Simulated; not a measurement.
## Structure relaxation of AlPt3

Theory: DFT PBE, scalar-relativistic, plane waves, PAW. Cutoff 420 eV, Γ-centred k mesh, Gaussian smearing, no spin polarisation in the final step.

The start is a database structure of AlPt3, space group P4/mbm (No. 127).

```yaml
crystal:
  lattice:
    - [5.48240, 0.00000, 0.00000]
    - [0.00000, 5.48240, 0.00000]
    - [0.00000, 0.00000, 7.85651]
  atoms:
    - { symbol: Al, position: [0.50000, 0.00000, 0.23625] }
    - { symbol: Al, position: [0.00000, 0.50000, 0.76375] }
    - { symbol: Al, position: [0.00000, 0.50000, 0.23625] }
    - { symbol: Al, position: [0.50000, 0.00000, 0.76375] }
    - { symbol: Pt, position: [0.23715, 0.73715, 0.00000] }
    - { symbol: Pt, position: [0.00000, 0.00000, 0.25402] }
    - { symbol: Pt, position: [0.69011, 0.19011, 0.50000] }
    - { symbol: Pt, position: [0.19011, 0.30989, 0.50000] }
    - { symbol: Pt, position: [0.76285, 0.26285, 0.00000] }
    - { symbol: Pt, position: [0.80989, 0.69011, 0.50000] }
    - { symbol: Pt, position: [0.30989, 0.80989, 0.50000] }
    - { symbol: Pt, position: [0.73715, 0.76285, 0.00000] }
    - { symbol: Pt, position: [0.50000, 0.50000, 0.25402] }
    - { symbol: Pt, position: [0.00000, 0.00000, 0.74598] }
    - { symbol: Pt, position: [0.26285, 0.23715, 0.00000] }
    - { symbol: Pt, position: [0.50000, 0.50000, 0.74598] }
```

Steps on the 4×4×2 mesh (16 atoms). 4 of 4 steps are shown, and the free energy counts from the last. Trial steps that were taken back and renewals of the plane-wave basis can be among the rows.

```
step  ΔF (meV/atom) V (Å³/atom) P (GPa) largest force component (eV/Å)
   1            5.5        14.76     5.23                           0.048
   2            9.4        15.55    -5.95                           0.060
   3            0.2        15.10    -0.09                           0.015
   4            0.0        15.10    -0.10                           0.015
```

A final relaxation ran on a 8×8×6 mesh. The relaxed crystal, P4/mbm (No. 127):

Space group P4/mbm (No. 127). a = 5.512 Å, b = 5.512 Å, c = 7.946 Å, α = 90.00°, β = 90.00°, γ = 90.00°
| atom | site | symmetry | x | y | z |
| --- | --- | --- | --- | --- | --- |
| Al | 4f | 2.mm | 0.5000 | 0.0000 | 0.2377 |
| Pt | 4g | m.2m | 0.2335 | 0.7335 | 0.0000 |
| Pt | 4e | 4.. | 0.0000 | 0.0000 | 0.2536 |
| Pt | 4h | m.2m | 0.6910 | 0.1910 | 0.5000 |

```json
{
 "Volume per atom": "15.09 Å³",
 "Density": "16.84 g/cm³",
 "Energy over the elements": "-0.69 eV/atom",
 "Gap on the 8×8×6 mesh": "0 eV (a metal)"
}
```

Formation energies are uncorrected and refer to the elements' standard structures at the same level.

The final run used a 8×8×6 mesh on its 16-atom cell and 0.10 eV smearing. For metals, differences of a few meV/atom aren't resolved. Spin–orbit coupling is left out.

A structure relaxed within its symmetry needn't be a true minimum.

Cost: 3 runs of about 3.8 core-minutes in all, on AMD EPYC 9B45 (Zen 5) (shared hosts).